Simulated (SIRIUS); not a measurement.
**CrB2: single point with PBEsol+U**

The system is CrB2.

```
CELL_PARAMETERS angstrom
2.97000 0.00000 0.00000
-1.48500 2.57210 0.00000
0.00000 0.00000 3.07000
ATOMIC_POSITIONS crystal
Cr 0.00000 0.00000 0.00000
B 0.66667 0.33333 0.50000
B 0.33333 0.66667 0.50000
```

| Quantity | Value |
| --- | --- |
| Program | SIRIUS 7.12.0 |
| Task | single point |
| Functional | PBEsol |
| Potentials or basis | PseudoDojo 0.4.1 PBE standard (scalar relativistic) |
| Cutoff | 1280 eV |
| Density cutoff | 5121 eV |
| k mesh | 7 × 7 × 6 |
| Occupations | fermi-dirac, width 0.05 eV |
| Spin | collinear spin, ferromagnetic start |
| Starting moments | [3.0, 0.0, 0.0] μB |
| Hubbard terms | Cr d U = 8 eV |

```
Pressure               : 38.2 GPa
Band gap on the k mesh : none (metal or under the smearing width)
Net moment             : 3.28 μB per cell
Absolute moment        : 4.08 μB per cell
```

Stress tensor (GPa, compression positive):
```
32.02  0.00  0.00
 0.00 32.02  0.00
 0.00  0.00 50.47
```

Eigenvalues of the final occupation matrices:
```csv
site,spin,trace,eigenvalues
site 1,1,4.32,0.72 0.72 0.94 0.94 0.99
site 1,2,0.51,0.04 0.09 0.09 0.15 0.15
```

It took 2.7 min on 1 thread of Intel(R) Xeon(R) Processor @ 2.50GHz (Skylake/Cascade Lake), with other jobs on the host, peak memory 0.36 GiB.

Caveat: the pressure on the cell as given is tens of GPa; the potentials were made for another functional, which shifts forces and pressure; a cell with one magnetic atom can't hold antiferromagnetic order, which such compounds often take; the U is typed as a test and isn't derived for this compound. The state reached can hang on the start; a lower one may exist.
